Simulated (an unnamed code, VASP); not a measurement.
## Two plane-wave programs on Cr

```xyz
1
Lattice="-1.4241 1.4241 1.4241 1.4241 -1.4241 1.4241 1.4241 1.4241 -1.4241" Properties=species:S:1:pos:R:3 pbc="T T T"
Cr    0.0000    0.0000    0.0000
```

Alike in both runs: task single point; functional PBE; k mesh 22 × 22 × 22; occupations gaussian, width 0.05 eV; no spin polarisation.

```csv
,VASP,unnamed code
version,VASP 6.6.1,unnamed code
potentials or method,"VASP PAW PBE potentials, release 64 (Cr_pv)","scalar-relativistic, plane waves, PAW"
plane-wave cutoff (eV),520,420
valence electrons in the cell,12,14
```

The unnamed code gave:

- gap on the k mesh at the Fermi level (eV): none
- pressure (GPa): 0.0

Which values does VASP return?

gap on the k mesh at the Fermi level (eV): none; pressure (GPa): -0.5.

A gap of «none» marks a metal or a gap that the smearing closes. With one functional, cell and mesh, what is left measures potentials, basis and numerics. The two sets of potentials don't hold the same shells in valence.

Caveats: the run has no spin polarisation. Spin polarisation is off, so any magnetic state and its effect on volume and gap are missing.

Run times:

|  | VASP | unnamed code |
| --- | --- | --- |
| wall time | not given | 2.1 s |
| run on | 1 core | 1 thread |
| processor | Intel Xeon 6975P-C (Granite Rapids) | Arm Neoverse V2 |
| launch command | `mpirun -np 1 vasp_std > vasp.out` | `dft run input.yaml --threads 1 --pin off --max-ram 2560MiB --backend cpu --events-out ev --progress --plain --runs-dir out` |

Each run was timed once on a host shared with other jobs, which can slow it. A time includes anything else that the run computed. The unnamed code was a development build. These times show the scale of the cost.
